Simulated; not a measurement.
Input and command of a plane-wave DFT calculation:

```yaml
crystal:
  lattice:
    - [1.594030058, 0.9203136831, 7.9652816906]
    - [-1.594030058, 0.9203136831, 7.9652816906]
    - [0.0, -1.8406273662, 7.9652816906]
  atoms:
    - { symbol: Hf, position: [0.999074, 0.999074, 0.999074] }
    - { symbol: Hf, position: [0.776915, 0.776915, 0.776915] }
    - { symbol: Hf, position: [0.222894, 0.222894, 0.222894] }
    - { symbol: "N", position: [0.387516, 0.387516, 0.387516] }
    - { symbol: "N", position: [0.502501, 0.502501, 0.502501] }
basis:
  ecutwfc: 380
kpoints:
  mp_grid: { grid: [12, 12, 12] }
hamiltonian:
  xc: r2scan
scf:
  occupations: { method: gaussian, width: 0.1 }
output:
  forces: true
  stress: true
  eigenvalues: true
```

```bash
dft run input.yaml --threads 1 --pin off --max-ram 2560MiB --backend cpu --events-out ev --progress --plain --runs-dir out
```

Processor: Intel(R) Xeon(R) 6975P-C (Granite Rapids), 1 thread, on a host shared with other jobs.

Q: Estimate time, memory and problem size.

A: About 53 s on 1 thread of Intel(R) Xeon(R) 6975P-C (Granite Rapids), on a shared host, peak memory 0.77 GiB. It solves 53 bands at 189 k points (the mesh reduced by symmetry) with about 1147 plane waves, in 11 SCF iterations.
